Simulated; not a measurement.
LaTe2:

```xyz
6
Lattice="4.5560 0.0000 0.0000 0.0000 4.5560 0.0000 0.0000 0.0000 9.1760" Properties=species:S:1:pos:R:3 pbc="T T T"
La    0.0000    2.2780    6.6526
La    2.2780    0.0000    2.5234
Te    0.0000    2.2780    3.3217
Te    2.2780    0.0000    5.8543
Te    2.2780    2.2780    0.0000
Te    0.0000    0.0000    0.0000
```

```yaml
Program: an electronic-structure code
Task: relaxation of cell and atoms
Functional: PBE
Potentials_or_basis: built-in PAW
Cutoff: "420 eV (not typed: the program's choice for these potentials)"
k_mesh: 6 × 6 × 3
Occupations: fermi-dirac, width 0.05 eV
Spin: no spin polarisation
```

At the start: volume 31.74 Å³/atom.

Task: How do energy, volume and symmetry change on relaxing?

Result: It ends after 4 steps and the volume is 32.27 Å³/atom (+1.7 %); space group P4/nmm (No. 129, to 0.05 Å).

Step by step:
```
step  energy change (eV)  largest force (eV/Å)  volume (Å³)
   1              0.0000                0.1442       190.47
   2             -0.0118                0.0614       194.95
   3             -0.0145                0.0063       193.63
   4             -0.0148                0.0063       193.63
```

Final structure:
```
La Te
1.0
     4.57226    0.00000    0.00000
     0.00000    4.57226    0.00000
     0.00000    0.00000    9.26220
La Te
2 4
Direct
  0.00000 0.50000 0.72644
  0.50000 0.00000 0.27356
  0.00000 0.50000 0.36628
  0.50000 0.00000 0.63372
  0.50000 0.50000 0.00000
  0.00000 0.00000 0.00000
```

Caveat: the plane-wave basis is chosen anew once the cell has moved, so the energies of steps on either side of that aren't comparable.

Time and hardware: the PBE cell relaxation behind this (6 atoms in its input) needed 6.9 s on 2 threads of AMD EPYC 9R05 (Zen 5), with a peak memory of 0.64 GiB. The command was `dft run input.yaml --threads 2 --pin off --max-ram 5632MiB --backend cpu --events-out ev --progress --plain --runs-dir out`. The host was shared, and the program was a development build.
